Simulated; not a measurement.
Predict the output of the script below (unnamed code through its Python package).

Contents of `zro2.cif`:
```cif
data_ZrO2
_cell_length_a 3.572164
_cell_length_b 3.446284
_cell_length_c 3.519676
_cell_angle_alpha 61.40829
_cell_angle_beta 61.75256
_cell_angle_gamma 62.23098
_symmetry_space_group_name_H-M 'P 1'
_symmetry_Int_Tables_number 1
loop_
_symmetry_equiv_pos_as_xyz
'x, y, z'
loop_
_atom_site_label
_atom_site_type_symbol
_atom_site_fract_x
_atom_site_fract_y
_atom_site_fract_z
Zr1 Zr    0.036970    0.048170    0.988250
O2 O    0.272450    0.213920    0.234560
O3 O    0.777790    0.734400    0.721090
```

The script, `scf_zro2.py`:
```python
"""Self-consistent field of ZrO2 at the given structure, atoms off their sites."""

import dft as az
from ase.io import read
import numpy as np


def main() -> None:
    atoms = read("zro2.cif")
    system = az.Crystal.from_ase(atoms)

    # functional, basis and sampling
    model = system.calculation()
    model = model.functional("lda")
    model = model.kpoints(4, 5, 4).occupations("fixed")
    model = model.stress()
    model = model.band_densities([("v1", "v1"), ("c1", "c1")])
    model = model.band_table()
    planned = model.session().plan(threads=1)
    facts = planned.describe()
    print("plan:", facts["n_bands"], "bands,", len(facts["kpoints_frac"]), "k-points, plane waves", facts["n_pw_range"], "grid", facts["fft_dense"])
    res = planned.execute()
    data = res.report

    for key in ("converged", "n_iterations", "n_electrons", "n_kpoints", "n_pw", "n_symmetry_ops", "free_energy_ev", "fermi_energy_ev"):
        print(f"{key:18s} {data[key]}")

    # pressure is a third of the trace
    print("pressure by term (GPa)")
    for term, tensor in data["stress_terms_gpa"].items():
        if np.any(tensor):
            print(f"  {term:28s} {np.trace(np.array(tensor)) / 3:12.3f}")
    print(f"  {'total':28s} {np.trace(np.array(data['stress_gpa'])) / 3:12.3f}")

    print("doubts on the final state:", data["published_state_doubts"] or "none")
    print("warnings:", sorted({n["data"]["kind"] for n in res.notices if n["data"].get("severity") in ("warning", "doubt")}) or "none")

    # how spread out the top filled and lowest empty bands are
    for name, window in zip(("top filled band", "lowest empty band"), res.band_densities().windows):
        field = window.outcome.density.channels[0].density_e_per_ang3
        ratio = field.mean() ** 2 / np.mean(field ** 2)
        print(f"{name}: band {window.window.first}, participation ratio {ratio:.3f} of the cell")

    table = np.array(data["eigenvalues_ev"]) - data["fermi_energy_ev"]
    filling = np.array(data["occupations"])
    weights = np.tile(data["kweights"], len(table) // len(data["kweights"]))
    print("band   lowest  highest (eV from E_F)  electrons")
    for band in range(table.shape[1]):
        if table[:, band].max() > -10:
            print(f"{band + 1:4d} {table[:, band].min():8.3f} {table[:, band].max():8.3f} {weights @ filling[:, band]:18.4f}")
    print("electrons counted from the table:", round(float(weights @ filling.sum(axis=1)), 5))


if __name__ == "__main__":
    main()
```

```console
$ python scf_zro2.py
DeckWarning: basis.ecutwfc = 420 eV, auto-derived from the records' recommended cutoffs: set by Zr (normal level)
plan: 16 bands, 42 k-points, plane waves [611, 634] grid [24, 24, 24]
converged          True
n_iterations       7
n_electrons        24.0
n_kpoints          42
n_pw               611
n_symmetry_ops     1
free_energy_ev     -5192.979296910853
fermi_energy_ev    12.301890495835359
pressure by term (GPa)
  kinetic                          2320.515
  hartree                           637.165
  ewald                           -3090.229
  local_pseudopotential             660.570
  nonlocal_pseudopotential         -200.160
  augmentation                      159.544
  nlcc                             -108.958
  xc                               -366.004
  augmentation_tail                  -0.016
  scf_correction                      0.001
  pulay_correction                    1.066
  total                              13.494
doubts on the final state: none
warnings: none
top filled band: band 12, participation ratio 0.153 of the cell
lowest empty band: band 13, participation ratio 0.402 of the cell
band   lowest  highest (eV from E_F)  electrons
   7   -6.275   -4.544             2.0000
   8   -5.284   -3.488             2.0000
   9   -4.987   -2.732             2.0000
  10   -3.157   -1.338             2.0000
  11   -2.624   -0.946             2.0000
  12   -1.867    0.000             2.0000
  13    3.520    4.807             0.0000
  14    4.595    5.827             0.0000
  15    5.959    7.542             0.0000
  16    6.446    9.208             0.0000
electrons counted from the table: 24.0
```
(Warnings from the package without file and line.)

Reading the output:
- Total energies depend on the potentials; only differences at equal settings carry meaning. A total without «per atom» is that of the cell as typed.
- No spin polarisation was allowed.
- With fixed filling the reported Fermi level is the top filled level among the k-points of the SCF.
- The k-point mesh is coarse, and energy and stress weren't tested for convergence.
- The zero of the levels is a convention of the potentials, so an absolute Fermi energy is no work function.
- Of the deposited cell: the entry's cell lengths or inner coordinates differ somewhat from later room-temperature determinations.
- This is a high-temperature or high-pressure form, not the ambient phase.
- Pressure is positive in compression.
- The cell is a database structure, distorted on purpose.
- Levels are Kohn-Sham eigenvalues on this mesh, without spin-orbit coupling.
- Hardware and time: 3.7 s on 1 thread of Arm Neoverse V1 (shared host), peak memory 0.42 GiB.

(Lines on the test bed's own set-up are left out of the output.)
